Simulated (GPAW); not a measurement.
CsPbCl3 in GPAW: the effect of target pressure

The system is CsPbCl3.

```
Pb Cs Cl
1.0
     5.60500    0.00000    0.00000
     0.00000    5.60500    0.00000
     0.00000    0.00000    5.60500
Pb Cs Cl
1 1 3
Direct
  0.50000 0.50000 0.50000
  0.00000 0.00000 0.00000
  0.50000 0.00000 0.50000
  0.00000 0.50000 0.50000
  0.50000 0.50000 0.00000
```

Alike in all runs:

- Program: GPAW 26.7.0
- Task: relaxation of cell and atoms
- Functional: PBEsol
- Potentials or basis: PAW data sets generated in the run's folder for this functional
- Cutoff: 600 eV
- Basis: pw
- k mesh: 5 × 5 × 5
- Occupations: fermi-dirac, width 0.05 eV
- Spin: no spin polarisation

Each run relaxes the cell or the atoms first.

```tsv
target pressure	target pressure	relaxed volume (Å³/atom)	gap on the mesh (eV)
0 GPa	-	35.22	2.81
2 GPa	2 GPa	32.95	2.64
5 GPa	5 GPa	30.51	2.42
10 GPa	10 GPa	27.98	2.15
20 GPa	20 GPa	24.77	1.77
30 GPa	30 GPa	?	?
```

Problem. What does the run with target pressure 30 GPa give?

Solution. Relaxed volume 22.74 Å³/atom; gap on the mesh 1.54 eV.

Worked out: In Murnaghan's law V^(-B') rises as a straight line in P. The other rows fit best with B' = 3.9, V0 = 35.20 Å³/atom and B0 = 27 GPa, which gives 22.85 Å³/atom at 30 GPa, against the run's 22.74. A parabola through the other rows of the gap on the mesh, of slope 0.00784 eV per GPa there, extrapolates to 1.70 eV, against the run's 1.54.

Caveats: the real-space grid changes only in steps as the cell moves; spin-orbit coupling is left out, which as a rule narrows the gap of such compounds by several tenths of an eV; an odd mesh through Γ misses points on the zone boundary, where band edges often lie; the volume moved by over 15 % at a fixed basis, so the end points are rough (some runs); the relaxation stopped at its first step, so nothing moved (some runs).

Timing: 6 timed runs behind this (PBEsol cell relaxation; inputs of 5 atoms) took 42 s to 3.9 min of wall time each (median 2.7 min), on one thread of Arm Neoverse V1. The hosts were shared, so the times are rough.
